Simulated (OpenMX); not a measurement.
Runs of OpenMX 3.8.5 on ZrN. Symmetry: Fm-3m, No. 225, cubic system. Conventional cell: a = 4.600 Å, b = 4.600 Å, c = 4.600 Å, α = 90.00°, β = 90.00°, γ = 90.00°. Zr (site symmetry m-3m) has 6 N at 2.30 Å as nearest neighbours. N (site symmetry m-3m) has 6 Zr at 2.30 Å as nearest neighbours. 

```csv
task,level,potentials or basis,spin,cell,k mesh,SCF threshold,max SCF cycles,"grid points, held for all volumes",gap on the mesh (eV),pressure (GPa),largest force (eV/Å)
band structure,LDA,"OpenMX 2013 LDA set, Zr7.0-s3p2d2, N6.0-s2p2d1, grid cutoff 400 Ry",off,as given,11 × 11 × 11,1e-08 Ha,100,-,-,-8.3,-
band structure,PBE,"OpenMX 2013 PBE set, Zr7.0-s3p2d2, N6.0-s2p2d1, grid cutoff 400 Ry",off,as given,11 × 11 × 11,1e-08 Ha,100,-,-,3.0,-
single point,PBE,"OpenMX 2013 PBE set, Zr7.0-s3p2d1, N6.0-s2p2, grid cutoff 560 Ry",off,as given,7 × 7 × 7,1e-08 Ha,100,-,none,(a),-
single point,PBE,"OpenMX 2013 PBE set, Zr7.0-s3p2d1, N6.0-s2p2, grid cutoff 560 Ry",off,"atom 2 moved by [0.0, 0.0212, 0.0212] A",7 × 7 × 7,1e-08 Ha,100,-,none,-,0.35
single point,PBE,"OpenMX 2013 PBE set, Zr7.0-s3p2d1, N6.0-s2p2, grid cutoff 560 Ry",off,"atom 2 moved by [0.0, -0.0212, -0.0212] A",7 × 7 × 7,1e-08 Ha,100,-,none,-,0.35
single point,PBE,"OpenMX 2013 PBE set, Zr7.0-s3p2d1, N6.0-s2p2, grid cutoff 560 Ry",off,"atom 1 moved by [0.0, 0.0212, 0.0212] A",7 × 7 × 7,1e-08 Ha,100,-,none,-,0.35
single point,PBE,"OpenMX 2013 PBE set, Zr7.0-s3p2d1, N6.0-s2p2, grid cutoff 560 Ry",off,"atom 1 moved by [0.0, -0.0212, -0.0212] A",7 × 7 × 7,1e-08 Ha,100,-,none,-,0.35
```

Alike in all rows: smearing fermi-dirac 0.05 eV.

Q: Estimate the missing entries.

A: (a) 6.9.

Caveats: the basis of atomic orbitals isn't converged, which shifts pressures, moduli and gaps.

A k mesh can miss the band edges, and the runs leave out spin-orbit coupling on Zr.

A gap of «none» marks a metal or a gap under the smearing width.

Wall times with 2 atoms in the input: PBE single point (5 runs), 46 to 50 s each on one thread of Arm Neoverse V1; LDA band structure, 2.7 min on one thread of Intel Xeon 6975P-C (Granite Rapids); PBE band structure, 4.4 min on one thread of Intel Xeon Platinum 8259CL (Skylake/Cascade Lake). Launch command: `openmx ZrN.dat -nt 1 > ZrN.std`. The times give a sense of scale, and aren't a controlled comparison. The hosts were shared with other jobs.
